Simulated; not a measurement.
A plane-wave DFT run (scalar-relativistic PAW potentials unless the input names others): input and command.

```yaml
crystal:
  lattice:
    - [-4.8434929826, -1.6144976609, 3.9334139647]
    - [-1.6144976609, 4.8434929826, -3.9334139647]
    - [1.6144976609, -4.8434929826, -3.9334139647]
  atoms:
    - { symbol: Si, position: [0.3996326252, 0.26564093, 0.4653900565] }
    - { symbol: Si, position: [1.0002508734, 0.6660083048, 0.66564093] }
    - { symbol: Si, position: [0.2003673748, 0.4657574313, 0.0660083048] }
    - { symbol: Si, position: [0.8, 0.8658314478, 0.2658314478] }
    - { symbol: Si, position: [0.5997491266, 0.0653900565, 0.8657574313] }
    - { symbol: Si, position: [0.3996326252, 0.9342425687, 0.1339916952] }
    - { symbol: Si, position: [0.0002508734, 0.3346099435, 0.3342425687] }
    - { symbol: Si, position: [0.2003673748, 0.13435907, 0.7346099435] }
    - { symbol: Si, position: [0.8, 0.5341685522, 0.9341685522] }
    - { symbol: Si, position: [0.5997491266, 0.7339916952, 0.53435907] }
    - { symbol: Re, position: [0.8, 0.2, 0.6] }
    - { symbol: W, position: [0.3993138049, 0.5987346733, 0.8005791315] }
    - { symbol: W, position: [0.6018444582, 0.4005791315, 0.2012653267] }
    - { symbol: W, position: [0.2006861951, 0.8012653267, 0.3994208685] }
    - { symbol: W, position: [0.9981555418, -0.0005791315, -0.0012653267] }
basis:
  ecutwfc: 420
  xc_grid: 2
kpoints:
  mp_grid: { grid: [8, 7, 9], shift: [0.5, 0.5, 0.5] }
hamiltonian:
  xc: pbe
scf:
  occupations: { method: gaussian, width: 0.1 }
  max_iter: 60
output:
  forces: true
  eigenvalues: true
```

```bash
dft run input.yaml --threads 4 --pin off --max-ram 10240MiB --backend cpu --events-out ev --progress --plain --runs-dir out
```

Abridged log:
```
Warning: crystal.symmetry: narrowed to the stabiliser of the k-point mesh — unitary ops 8 → 2; excluded 6 operations that carry a point of the 8×7×9 mesh (shift [0.5, 0.5, 0.5]) off the mesh (the run samples exactly the mesh kpoints.mp_grid names, as under crystal.symmetry.detect: false, and its converged state has the mesh's symmetry, not the crystal's; ε∞, the Born charges and the force constants of a linear response (`dielectric:` by the response, `phonons.method: dfpt`) are averaged over those of the crystal's operations that the state keeps within a tolerance, where `mesh_tensors`, `unave ...
Pseudopotentials: kind: paw
Pseudopotential: Si, paw, valence charge 4, recommended cutoff 420 eV (normal)
Pseudopotential: Re, paw, valence charge 15, recommended cutoff 420 eV (normal)
Pseudopotential: W, paw, valence charge 14, recommended cutoff 420 eV (normal)
Functional definition: PBE
Crystal: 15 atoms, lattice volume = 205.057 Å³
Basis set: ecut = 420 eV, 3965 PW (Γ), exchange–correlation on 90×90×90 points (8 copies of the dense FFT grid, shifted against one another)
Bands: 71, of which v1, the nominal top of the filled ones, is band 56 counted from 1 (55 counted from 0)
Symmetry: 2 space group operations
k-points: 252 of 504
Initial density: superposition of atomic densities (neutral atoms: chi_scale 0, normalization atom), corrected by the library's trained network
Initial wavefunctions: pseudopotential atomic-orbital guess
Functional: x = pbe(κ = 0.804, μ = 0.21951497), c = pbe(β = 0.06672455)
SCF iter   1: F=—  HF=-58770.338290 eV  |F-HF|=—  |Δ(HF+E_count)|=         —  Δρ=2.72e-3  dr2=7.71e-3  ethr=1.77e-3  ⟨swp⟩=7.4  Hψ=76577  notcnv=0
SCF iter   2: F=—  HF=-58770.341026 eV  |F-HF|=—  |Δ(HF+E_count)|=   2.74e-3  Δρ=1.52e-3  dr2=2.11e-3  ethr=6.95e-6  ⟨swp⟩=2.1  Hψ=26643  notcnv=0
SCF iter   3: F=—  HF=-58770.342026 eV  |F-HF|=—  |Δ(HF+E_count)|=   1.00e-3  Δρ=2.74e-4  dr2=1.51e-4  ethr=1.90e-6  ⟨swp⟩=2.3  Hψ=24513  notcnv=0
SCF iter   4: F=—  HF=-58770.342022 eV  |F-HF|=—  |Δ(HF+E_count)|=   4.65e-6  Δρ=7.81e-5  dr2=1.82e-5  ethr=1.36e-7  ⟨swp⟩=2.4  Hψ=23754  notcnv=0
SCF iter   5: F=—  HF=-58770.342073 eV  |F-HF|=—  |Δ(HF+E_count)|=   5.09e-5  Δρ=1.29e-5  dr2=4.72e-7  ethr=1.64e-8  ⟨swp⟩=2.0  Hψ=23010  notcnv=0
SCF iter   6: F=-58770.342073 eV  HF=-58770.342073 eV  |F-HF|=1.98e-9  |Δ(HF+E_count)|=   7.18e-8  Δρ=1.52e-6  dr2=4.74e-9  ethr=9.01e-11  ⟨swp⟩=10.9  Hψ=82508  notcnv=0
SCF 1 converged in 6 iterations: F = -58770.342073 eV  dr2 = 4.74e-9
SCF converged after 6 iterations
Free energy (F): -58770.342073 eV
Harris-Foulkes:  -58770.342073 eV  (|F-HF|=1.98e-9)
Internal energy: -58770.323759 eV  (E = F + TS)
E sigma→0 (E₀):  -58770.332916 eV
Entropy (-TS):   -0.018313 eV (-1.221 meV/atom)
Fermi energy:    16.811941 eV
--- Forces (eV/Å), atoms counted from 1 ---
  atom   1  Si     0.00129741    -0.00652058    -0.01417327
  atom   2  Si     0.00793857     0.00378911    -0.01430104
  atom   3  Si    -0.00220451     0.01074693    -0.01456279
  atom   4  Si    -0.00109159     0.00242018    -0.01743891
  atom   5  Si    -0.00942934     0.00085003    -0.01471678
  atom   6  Si     0.00220451    -0.01074693     0.01456279
  atom   7  Si     0.00942934    -0.00085003     0.01471678
  atom   8  Si    -0.00129741     0.00652058     0.01417327
  atom   9  Si     0.00109159    -0.00242018     0.01743891
  atom  10  Si    -0.00793857    -0.00378911     0.01430104
  atom  11  Re     0.00000000     0.00000000     0.00000000
  atom  12  W     -0.00021276     0.00389927    -0.00139270
  atom  13  W      0.00382471     0.00037354     0.00106504
  atom  14  W      0.00021276    -0.00389927     0.00139270
  atom  15  W     -0.00382471    -0.00037354    -0.00106504
```

One setting here is unusual or wrong in general: a mesh that breaks the symmetry (kpoints.mp_grid.grid: [8, 8, 8] → [8, 7, 9]). For this cell it did little harm to the result: the run converged in 6 SCF iterations with an energy at zero smearing 0.22 meV/atom below the reference's, largest force 0.018 eV/Å, no gap on the mesh. The program drops the symmetry operations that the mesh breaks, which leaves more k-points to solve, 252 here. A reference run on usual settings, whose relaxation ended at this geometry, converged, and the end of its own relaxation has largest force 0.015 eV/Å, no gap on the mesh.

Time: 40 s on 4 threads of Arm Neoverse V2, with other jobs on the host, peak memory 2.4 GiB.